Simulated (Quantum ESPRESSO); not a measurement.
Crystal: MoW.

```xyz
2
Lattice="1.5793 -2.2343 0.0000 1.5793 2.2343 0.0000 0.0000 0.0000 4.4866" Properties=species:S:1:pos:R:3 pbc="T T T"
W     1.5793    0.0000    2.2433
Mo    0.0000    0.0000    0.0000
```

The cell comes from a database or a generator and needn't be the stable form of this composition.

| Item | Value |
| --- | --- |
| Program | Quantum ESPRESSO 7.5 |
| Task | single point |
| Functional | PBEsol |
| Potentials or basis | GBRV 1.5 PBEsol |
| Cutoff | 762 eV |
| Density cutoff | 6095 eV |
| k mesh | 10 × 10 × 6 |
| Occupations | fermi-dirac, width 0.05 eV |
| Spin | no spin polarisation |

On this cell: pressure -5.8 GPa; largest force under 0.003 eV/Å; band gap on the k mesh none (metal or under the smearing width).

The same run follows on a disturbed copy (atoms moved at random, drawn with an rms of 0.05 Å):

```xyz
2
Lattice="1.5793 -2.2343 0.0000 1.5793 2.2343 0.0000 0.0000 0.0000 4.4866" Properties=species:S:1:pos:R:3 pbc="T T T"
W     1.6183    0.0212    2.2719
Mo    0.0167   -0.0082    0.0512
```

Problem. What changes?

Solution. The energy (extrapolated to zero smearing) moves by +3.8 meV/atom; pressure -5.6 GPa; largest force 0.384 eV/Å; band gap on the k mesh none (metal or under the smearing width).

Forces in eV/Å, atoms in the order of the input:
```
W   -0.101 -0.194  0.316
Mo   0.101  0.194 -0.316
```

Stress tensor (GPa, compression positive):
```
-4.69  0.00 -0.04
 0.00 -5.73 -0.09
-0.04 -0.09 -6.49
```

Cost: of two timed runs behind this (PBEsol single point; inputs of 2 atoms), the shorter took 36 s of wall time and the longer 77 s, on 2 MPI ranks of Arm Neoverse V2. Launch command of the longer: `OMP_NUM_THREADS=1 mpirun -n 2 pw.x -nk 2 -in pw.in > pw.out`. The hosts were shared with other jobs.
